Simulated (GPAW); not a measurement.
A run of GPAW 26.7.0:

run.py

```python
from ase import Atoms
from ase.calculators.mixing import SumCalculator
from ase.filters import FrechetCellFilter
from ase.io import write
from ase.optimize import BFGS
from dftd3.ase import DFTD3
from gpaw import GPAW, PW, setup_paths

setup_paths.insert(0, '.')

atoms = Atoms(['Nb', 'Ti', 'Ti', 'Ti'],
              cell=[[4.133433, 0.0, 0.0],
                    [0.0, 4.133433, 0.0],
                    [0.0, 0.0, 4.133433]],
              scaled_positions=[[0.0, 0.0, 0.0],
                                [0.5, 0.5, 0.0],
                                [0.5, 0.0, 0.5],
                                [0.0, 0.5, 0.5]],
              pbc=True)

calc = GPAW(mode=PW(600),
            xc='PBEsol',
            kpts={'size': (7, 7, 7), 'gamma': True},
            occupations={'name': 'fermi-dirac', 'width': 0.05},
            nbands=45,
            convergence={'density': 1e-05, 'forces': 0.0001},
            maxiter=150,
            txt='gpaw.txt')
atoms.calc = SumCalculator([calc, DFTD3(method='pbesol', damping='d3bj')])
opt = BFGS(FrechetCellFilter(atoms), trajectory='relax.traj', logfile='-')
done = opt.run(fmax=0.02, steps=60)
calc.write('gs.gpw')
write('result.traj', atoms)
print('Converged:', done)
print('Cell:', atoms.cell.cellpar().round(4))
print('Volume:', round(atoms.get_volume(), 4))
print(atoms.get_scaled_positions().round(5))
```

Potentials or basis: PAW data sets generated in the run's folder for this functional, pw.

Command:

```bash
$ gpaw-setup -f PBEsol Nb Ti
$ OMP_NUM_THREADS=1 python run.py
```

Hardware: 1 thread of Arm Neoverse V1 (shared host).

Task: How long does it take, and how much memory?

Result: It took 2.8 min on 1 thread of Arm Neoverse V1, on a shared host, peak memory 0.29 GiB. Counts: scf iterations 44, plane waves 2373, bands 45, k points 20, ion steps 4.
